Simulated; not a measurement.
Tuning gaps by epitaxial strain

Plane-wave DFT, r2SCAN, scalar-relativistic PAW potentials, cutoff 500 eV, no spin-orbit coupling; no spin polarisation. Equal strain along a and b of the conventional cell, c and the atoms relaxed; gaps sought over the whole zone.

| crystal | strain: gap (eV) |
| --- | --- |
| SnO (P4/nmm) | -6.0 %: 0.730; -4.0 %: 0.141; -2.0 %: 0.145; +0.0 %: 0.363; +2.0 %: 0.650; +4.0 %: 0.926; +6.0 %: 1.166 |
| HgF (I4/mmm) | -3.0 %: 1.384; -1.5 %: 1.629; +0.0 %: 1.854; +1.5 %: 2.059 |
| SiC (P6_3mc) | -6.0 %: 1.720; -4.0 %: 2.089; -2.0 %: 2.397; +0.0 %: 2.652; +2.0 %: 2.783; +4.0 %: 2.594; +6.0 %: 2.314 |
| ZnS (P6_3mc) | -3.0 %: 2.746; -2.0 %: 2.778; -1.0 %: 2.787; +0.0 %: 2.777; +1.0 %: 2.753; +2.0 %: 2.657; +3.0 %: 2.555 |

Task: What are the slopes on either side of zero strain, and why can they differ?

Result: SnO (P4/nmm) +109 and +144; HgF (I4/mmm) +150 and +137; SiC (P6_3mc) +128 and +66; ZnS (P6_3mc) -10 and -24 meV per % (over the first step on the compressive side, then on the tensile side; a positive slope means the gap grows as the plane is stretched). The slope drops from the first side to the second in SiC (P6_3mc). The gap is the smallest distance between any valence top and conduction valley, so its slope drops where another pair takes over. In SiC (P6_3mc) the strain keeps the symmetry, so nothing splits at zero; most likely two bands or valleys cross within a step of it. A crossing can only lower the slope, so where it rises, as in SnO (P4/nmm), the cause is curvature. Relaxations kept the strained cell's symmetry, so distortions at large strain weren't sought, and coherent films seldom hold more than 2 to 3 %. The slope of one pair of band edges is as a rule more reliable than the Kohn–Sham gap, while the strain at which pairs cross shifts with the functional.

Spin-orbit coupling, left out, matters for the members with heavy elements.

Cost: about 37 core-minutes for the runs cited, on Intel Xeon Platinum 8488C (Sapphire Rapids), Arm Neoverse V2, Arm Neoverse V1 (shared hosts).